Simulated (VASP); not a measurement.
# Compounds in the rock-salt structure: X-ray absorption at a core edge

PBE, X-ray absorption, supercell core hole, VASP 6.6.1. Shell: 1s; Electrons taken from the shell: 0.5; Excited electron: added to the valence; Approximation: final; Cell repeated: 3 × 3 × 3; k mesh: 2 × 2 × 2. Cutoff, mesh and other numerical settings are chosen for each system.

| System | Element with the hole | Onset on the program's own scale (eV) | Main peak above the onset (eV) |
|---|---|---|---|
| ZrC | C | 283.5 | 12.5 |
| HfC | C | 283.9 | 10.2 |
| HfN | N | 397.2 | 8.3 |
| MgO | Mg | 1270.4 | 8.1 |
| NaF | F | 670.3 | 3.5 |
| NaCl | Na | 1042.3 | 3.5 |
| CaSe | Ca | 3955.7 | 4.4 |

## Input for NaF

INCAR:
```
GGA = PE ; PREC = Normal
ENCUT = 500 ; EDIFF = 1E-5
LREAL = Auto ; LASPH = True
ALGO = Normal ; NELM = 120
LWAVE = False ; LCHARG = False
ISMEAR = 0 ; SIGMA = 0.1
ICORELEVEL = 2 ; CLNT = 1
CLN = 1 ; CLL = 0
CLZ = 0.5 ; CH_LSPEC = True
CH_SIGMA = 0.3 ; CH_NEDOS = 2000
CH_AMPLIFICATION = 540.0 ; NBANDS = 570
```

KPOINTS:
```
k-points
0
Gamma
  2 2 2
```

POSCAR:
```
NaF
1.0
    0.0000000000      6.9600000000      6.9600000000
    6.9600000000      0.0000000000      6.9600000000
    6.9600000000      6.9600000000      0.0000000000
F F Na
1 26 27
Direct
    0.1666666667      0.1666666667      0.1666666667
    0.1666666667      0.1666666667      0.5000000000
    0.1666666667      0.1666666667      0.8333333333
    0.1666666667      0.5000000000      0.1666666667
    0.1666666667      0.5000000000      0.5000000000
    0.1666666667      0.5000000000      0.8333333333
    0.1666666667      0.8333333333      0.1666666667
    0.1666666667      0.8333333333      0.5000000000
    0.1666666667      0.8333333333      0.8333333333
    0.5000000000      0.1666666667      0.1666666667
    0.5000000000      0.1666666667      0.5000000000
    0.5000000000      0.1666666667      0.8333333333
    0.5000000000      0.5000000000      0.1666666667
    0.5000000000      0.5000000000      0.5000000000
    0.5000000000      0.5000000000      0.8333333333
    0.5000000000      0.8333333333      0.1666666667
    0.5000000000      0.8333333333      0.5000000000
    0.5000000000      0.8333333333      0.8333333333
    0.8333333333      0.1666666667      0.1666666667
    0.8333333333      0.1666666667      0.5000000000
    0.8333333333      0.1666666667      0.8333333333
    0.8333333333      0.5000000000      0.1666666667
    0.8333333333      0.5000000000      0.5000000000
    0.8333333333      0.5000000000      0.8333333333
    0.8333333333      0.8333333333      0.1666666667
    0.8333333333      0.8333333333      0.5000000000
    0.8333333333      0.8333333333      0.8333333333
    0.0000000000      0.0000000000      0.0000000000
    0.0000000000      0.0000000000      0.3333333333
    0.0000000000      0.0000000000      0.6666666667
    0.0000000000      0.3333333333      0.0000000000
    0.0000000000      0.3333333333      0.3333333333
    0.0000000000      0.3333333333      0.6666666667
    0.0000000000      0.6666666667      0.0000000000
    0.0000000000      0.6666666667      0.3333333333
    0.0000000000      0.6666666667      0.6666666667
    0.3333333333      0.0000000000      0.0000000000
    0.3333333333      0.0000000000      0.3333333333
    0.3333333333      0.0000000000      0.6666666667
    0.3333333333      0.3333333333      0.0000000000
    0.3333333333      0.3333333333      0.3333333333
    0.3333333333      0.3333333333      0.6666666667
    0.3333333333      0.6666666667      0.0000000000
    0.3333333333      0.6666666667      0.3333333333
    0.3333333333      0.6666666667      0.6666666667
    0.6666666667      0.0000000000      0.0000000000
    0.6666666667      0.0000000000      0.3333333333
    0.6666666667      0.0000000000      0.6666666667
    0.6666666667      0.3333333333      0.0000000000
    0.6666666667      0.3333333333      0.3333333333
    0.6666666667      0.3333333333      0.6666666667
    0.6666666667      0.6666666667      0.0000000000
    0.6666666667      0.6666666667      0.3333333333
    0.6666666667      0.6666666667      0.6666666667
```

Commands:
```
cat potpaw_PBE.64/F_GW/POTCAR potpaw_PBE.64/F_GW/POTCAR potpaw_PBE.64/Na_sv_GW/POTCAR > POTCAR
mpirun -np 4 vasp_std > vasp.out
```

Time and hardware: 7 timed runs behind this (inputs of 54 atoms) took 1.9 to 13 min of wall time each (median 5 min), on 4 MPI ranks of various AMD EPYC and Intel Xeon processors. The hosts were shared with other jobs.
